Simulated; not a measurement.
The system is ZnS (Wurtzite-2H).

```
Zn S
1.0
     3.81100    0.00000    0.00000
    -1.90550    3.30042    0.00000
     0.00000    0.00000    6.23400
Zn S
2 2
Cartesian
  1.9055 1.1001 3.1170
  0.0000 2.2003 0.0000
  1.9055 1.1001 5.5171
  0.0000 2.2003 2.4001
```

Program: an electronic-structure code. Alike in all runs: task band structure; potentials or basis all-electron LAPW, scalar-relativistic; no spin polarisation; cell as given; k mesh 8 × 8 × 5; smearing fermi-dirac 0.05 eV; basis error allowed 0.002 eV/atom.

Task: Order these runs on this cell by their band gap on the k mesh, lowest first.
A. level r2SCAN; cutoff (eV) 264
B. level LDA; cutoff (eV) 265
C. level PBE; cutoff (eV) 264

Result: B (1.99 eV), C (2.25 eV), A (2.83 eV).

Timing: 3 timed runs behind this (inputs of 4 atoms) took 31 to 35 s of wall time each, on 2 threads of Arm Neoverse V1. The hosts were shared, so the times are rough. The program was a development build.
